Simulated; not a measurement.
# CuO (P1): notebook, part 2 of 2

## Step 3: Band structure, r2SCAN

The input, input.yaml:

```yaml
crystal:
  lattice:
    - [2.34185, -1.7113, 0.0]
    - [-1.49182, -1.7113, -5.05787]
    - [2.34185, 5.1339, 0.0]
  atoms:
    - { symbol: Cu, position: [0.32132716, 0.95657656, 0.29054178] }
    - { symbol: Cu, position: [0.67867284, 0.04342344, 0.70945822] }
    - { symbol: Cu, position: [0.3225567, 0.52186451, 0.68364633] }
    - { symbol: Cu, position: [0.6774433, 0.47813549, 0.31635367] }
    - { symbol: O, position: [0.41767164, 0.70732048, 0.00989985] }
    - { symbol: O, position: [0.41392836, 0.79267952, 0.65850015] }
    - { symbol: O, position: [0.22493959, 0.34816805, 0.07342398] }
    - { symbol: O, position: [0.94346041, 0.15183195, 0.25817602] }
hamiltonian:
  xc: r2scan
  pseudopotentials: { kind: paw }
kpoints:
  mp_grid: { grid: [9, 5, 5] }
  band_path:
    path:
      - [[0.5, 0.0, 0.0], [0.0, 0.0, 0.0], [0.0, -0.5, 0.0]]
      - [[0.5, -0.5, 0.0], [0.0, 0.0, 0.0], [0.0, 0.5, -0.5]]
      - [[0.5, 0.5, -0.5], [0.0, 0.0, 0.0], [0.0, 0.0, -0.5]]
      - [[0.5, 0.0, -0.5], [0.0, 0.0, 0.0]]
    npoints: 10
scf:
  occupations: { method: fermi_dirac, width: 0.05 }
  n_extra_bands: 20
output:
  forces: true
  stress: true
  eigenvalues: true
  fatbands: false
```

Potentials or basis: built-in PAW.

Run with:

```sh
$ dft run input.yaml --threads 4 --pin off --max-ram 11264MiB --backend cpu --events-out ev --progress --plain --runs-dir out
```

Output:

```text
Warning: RAYON_NUM_THREADS=4 ignored (pool sized by the plan → 4); use --threads N
scf.n_extra_bands = 20 over 50 filled bands (N_el = 100.0): the run solves 70 bands
Engine: dft, aarch64-unknown-linux-gnu
Pseudopotentials: kind: paw
Pseudopotential: Cu, paw, valence charge 19, recommended cutoff 500 eV (meta_gga), Cu.paw
Pseudopotential: O, paw, valence charge 6, recommended cutoff 500 eV (meta_gga), O.paw
Functional definition: r2SCAN
  parameter k0 = 0.174
  parameter k1 = 0.065
  parameter a1 = 4.9479
  exchange = r2scan_x(k0 = k0, k1 = k1, a1 = a1)
  correlation = r2scan_c
Crystal: 8 atoms, lattice volume = 81.080 Å³
Basis set: ecut = 500 eV, 2065 PW (Γ), exchange–correlation on 96×180×180 points (64 copies of the dense FFT grid, shifted against one another)
Bands: 70, of which v1, the nominal top of the filled ones, is band 50 counted from 1 (49 counted from 0)
Symmetry: 1 space group operations
[... 43 lines left out ...]
  E_vpaw       = -2089.069133  (= ΣTr[D̂ρ^β])
  E_aug_tail   = 0.004561  (compensation charges beyond the density's cutoff)
  E_vtau       = 62.167173  (kinetic-family band-sum trace: ∫τ·v_τ [+ j·A + Jᵃ·Aᵃ] dr)
  E_ewald      = -12968.014858
  E_core_change = -1.332196  (= ΣΔE_core)
  E_smearing   = -0.036288  (= −TS)
  E_closure    = -0.000000  (closes the sum)
  Σ components = -28782.638846   (vs F -28782.638846, Δ=0.00e0)
--- Forces (eV/Å), atoms counted from 1 ---
  atom   1  Cu     3.34319274    -0.79766131     2.56987154
  atom   2  Cu     5.33647666    -5.18787983   -14.20712280
  atom   3  Cu     0.52505170     2.30386616     7.91109690
  atom   4  Cu     5.03485922    -0.14077802    -2.75800469
  atom   5  O      1.94821768     2.05594101     0.82959254
  atom   6  O     -5.72025804     1.41663586     6.68184897
  atom   7  O     -6.75821741    -1.64073676     2.54678927
  atom   8  O     -3.70931749     1.99060612    -3.57406483
  max |Σ_I F_I| component: 6.89e-6 eV/Å
--- Stress (GPa, compression-positive) ---
       41.544433       1.874751      -1.969107
        1.874743      34.347032      22.297934
       -1.969132      22.297932      72.452297
  P = ⅓ Tr σ = 49.4479 GPa (494.479 kbar)
--- Band table (eV; the first three rows and the last of 113) ---
  k-point 0: bands = ["-105.5363", "-105.1949", "-104.8942", "-104.8311", "-61.6056", "-61.4454", "-61.3212", "-61.1786", "-61.0799", "-61.0497", "-60.9982", "-60.7541", "-60.6667", "-60.5592", "-60.4827", "-60.3525", "-10.1263", "-9.3972", "-7.7727", "-7.3228", "2.7140", "3.7918", "4.1444", "4.9293", "5.2422", "5.3906", "5.4763", "6.0076", "6.8544", "7.0261", "7.4588", "7.7685", "7.8929", "8.2043", "8.2386", "8.3086", "8.8735", "9.0553", "9.0722", "9.3019", "9.4240", "9.5300", "9.7198", "10.1134", "10.4513", "11.0498", "11.2273", "11.4262", "11.5356", "11.9589", "12.1634", "12.3508", "12.6156", "16.4478", "16.8523", "19.2345", "20.6690", "21.8924", "22.2356", "25.3881", "25.5497", "26.2404", "27.4789", "27.6352", "28.5094", "29.3360", "30.2534", "30.5890", "31.2516", "31.6625"]
  k-point 1: bands = ["-105.5363", "-105.1949", "-104.8942", "-104.8311", "-61.6056", "-61.4454", "-61.3212", "-61.1786", "-61.0799", "-61.0497", "-60.9982", "-60.7541", "-60.6667", "-60.5592", "-60.4827", "-60.3525", "-10.0885", "-9.4301", "-7.7931", "-7.3198", "2.7388", "3.8070", "4.1823", "4.8811", "5.0756", "5.4664", "5.6097", "6.0313", "6.8718", "7.0557", "7.4709", "7.6533", "7.9819", "8.1143", "8.2580", "8.4249", "8.8934", "9.0040", "9.0803", "9.2687", "9.3860", "9.5692", "9.6492", "9.9947", "10.4168", "11.0570", "11.1322", "11.4019", "11.5477", "11.8654", "12.1362", "12.5508", "12.8568", "16.2942", "16.8129", "19.1199", "20.7854", "21.6122", "22.9634", "24.9356", "25.3164", "26.3900", "27.1429", "28.1409", "28.6298", "29.4290", "29.7549", "30.5840", "31.2102", "31.4840"]
  k-point 2: bands = ["-105.5363", "-105.1949", "-104.8943", "-104.8311", "-61.6056", "-61.4453", "-61.3212", "-61.1786", "-61.0799", "-61.0498", "-60.9982", "-60.7541", "-60.6667", "-60.5592", "-60.4827", "-60.3525", "-10.0165", "-9.4942", "-7.8250", "-7.3159", "2.7772", "3.9146", "4.2005", "4.5486", "5.1985", "5.5783", "5.6792", "6.0472", "6.9768", "7.1210", "7.4471", "7.6157", "7.8076", "8.2097", "8.2895", "8.5024", "8.8804", "8.9403", "9.0208", "9.1928", "9.3234", "9.5006", "9.7131", "9.8666", "10.4393", "10.9810", "11.0955", "11.3601", "11.5761", "11.6022", "12.1738", "12.7339", "13.4988", "15.6950", "16.8520", "18.9640", "20.9228", "21.8575", "23.4668", "24.6861", "25.0946", "25.9241", "27.1442", "28.0653", "28.6871", "29.5088", "30.0620", "30.5250", "31.1972", "31.5810"]
  k-point 112: bands = ["-105.5356", "-105.1942", "-104.8936", "-104.8305", "-61.6048", "-61.4441", "-61.3266", "-61.1803", "-61.0963", "-61.0491", "-60.9971", "-60.7599", "-60.6658", "-60.5591", "-60.4892", "-60.3605", "-9.6892", "-8.8352", "-7.7665", "-7.0776", "2.8137", "3.8568", "4.2416", "4.3802", "4.5579", "5.0688", "5.4924", "6.3100", "6.6258", "6.9749", "7.0984", "7.8060", "8.0845", "8.1798", "8.4573", "8.6053", "8.9919", "9.0843", "9.2679", "9.3184", "9.4632", "9.5601", "9.8228", "9.9513", "10.2942", "10.5097", "10.8235", "11.0553", "11.3439", "11.7558", "12.1460", "12.5634", "14.4516", "16.1729", "17.1275", "18.2841", "20.1090", "20.3387", "21.9234", "23.0005", "23.4134", "24.7401", "25.6346", "27.3054", "27.4542", "28.6485", "28.7937", "29.7898", "30.6315", "31.1602"]
```

bands.tsv:

```text
[... 96 lines left out ...]
```

Run time: 56 s. Hardware: 4 threads of Arm Neoverse V2, shared host; peak memory 0.99 GiB.

Results:

| Item | Value |
| --- | --- |
| Free energy | -28782.6388 eV |
| Pressure | 49.4 GPa |
| Largest force | 16.039 eV/Å |
| Band gap on the k mesh | none (metal or under the smearing width) |

Forces in eV/Å, atoms in the order of the input:
```
Cu    3.343  -0.798   2.570
Cu    5.336  -5.188 -14.207
Cu    0.525   2.304   7.911
Cu    5.035  -0.141  -2.758
O     1.948   2.056   0.830
O    -5.720   1.417   6.682
O    -6.758  -1.641   2.547
O    -3.709   1.991  -3.574
```

Levels at the corners of the path, in eV from the Fermi level:
| point | band 46 | band 47 | band 48 | band 49 | band 50 | band 51 | band 52 | band 53 | band 54 | band 55 |
| --- | --- | --- | --- | --- | --- | --- | --- | --- | --- | --- |
| X | -1.42 | -1.14 | -0.74 | -0.56 | -0.38 | -0.05 | 0.79 | 2.90 | 4.35 | 4.95 |
| Γ | -0.87 | -0.69 | -0.50 | -0.39 | 0.04 | 0.24 | 0.43 | 0.69 | 4.53 | 4.93 |
| Y | -1.10 | -1.03 | -0.52 | -0.41 | 0.13 | 0.40 | 0.66 | 1.49 | 2.47 | 5.57 |
| L | -1.37 | -1.27 | -0.77 | -0.55 | -0.10 | 0.42 | 0.90 | 2.66 | 4.31 | 5.04 |
| Γ | -0.87 | -0.69 | -0.50 | -0.39 | 0.04 | 0.24 | 0.43 | 0.69 | 4.53 | 4.93 |
| Z | -0.94 | -0.79 | -0.74 | -0.53 | -0.38 | -0.11 | 0.57 | 1.84 | 2.47 | 5.90 |
| N | -1.37 | -0.99 | -0.97 | -0.63 | -0.35 | 0.09 | 0.56 | 3.05 | 4.47 | 5.40 |
| Γ | -0.87 | -0.69 | -0.50 | -0.39 | 0.04 | 0.24 | 0.43 | 0.69 | 4.53 | 4.93 |
| M | -0.94 | -0.85 | -0.57 | -0.36 | -0.34 | 0.26 | 0.83 | 1.74 | 3.61 | 4.94 |
| R | -1.24 | -1.17 | -0.92 | -0.48 | -0.36 | -0.08 | 0.41 | 2.46 | 4.42 | 5.20 |
| Γ | -0.87 | -0.69 | -0.50 | -0.39 | 0.04 | 0.24 | 0.43 | 0.69 | 4.53 | 4.93 |

Caveat: the pressure on the cell as given is tens of GPa; the run has no spin polarisation; semilocal functionals often make such compounds metallic where correlation or magnetic order opens a gap, which also shifts bond lengths; the PAW data sets come from PBE, with cores solved anew for the run's functional, which leaves a small shift of forces and pressure; forces of over 1 eV/Å show positions far from the minimum, so gaps and moduli don't describe the material at rest.
